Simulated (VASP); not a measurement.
# Sn2Pt under changes of volume

One of the cells (22.544 Å³/atom); the others are scaled copies at fixed shape and fractional positions:

```xyz
3
Lattice="0.0000 3.2338 3.2338 3.2338 0.0000 3.2338 3.2338 3.2338 0.0000" Properties=species:S:1:pos:R:3 pbc="T T T"
Pt    0.0000    0.0000    0.0000
Sn    4.8507    4.8507    4.8507
Sn    1.6169    1.6169    1.6169
```

```yaml
Program: VASP 6.6.1
Functional: PBE
Potentials_or_basis: VASP PAW PBE potentials, release 64 (Pt, Sn_d)
Cutoff: 520 eV
k_mesh: 7 × 7 × 7
Occupations: fermi-dirac, width 0.05 eV
Spin: no spin polarisation
```

```tsv
volume (Å³/atom)	energy over the lowest point (meV/atom)	pressure (GPa)
20.776	114.77	15.5
21.218	76.28	12.2
21.660	46.68	9.1
22.544	?	?
22.986	2.49	1.9
23.428	0.00	0.0
```

Question: What does the run at 22.544 Å³/atom give?

Answer: Energy over the lowest point 10.60 meV/atom; pressure 4.0 GPa.

Worked out: A Birch-Murnaghan fit of order 3 (a polynomial in V^(-2/3)) to the other rows has its minimum at 23.42 Å³/atom with B0 = V·E''(V) = 97 GPa and B' = 5.0. It gives 10.62 meV/atom at 22.544 Å³/atom, against the run's 10.60, and -dE/dV = 4.1 GPa, against 4.0.

Energies are extrapolated to zero smearing.

Cost: 6 timed runs behind this (PBE equation of state; inputs of 3 atoms) needed 30 to 46 s of wall time each (median 41 s), on one MPI rank of Intel Xeon Platinum 8488C (Sapphire Rapids). Launch command: `mpirun -np 1 vasp_std > vasp.out`. The hosts were shared with other jobs, which can slow a run.
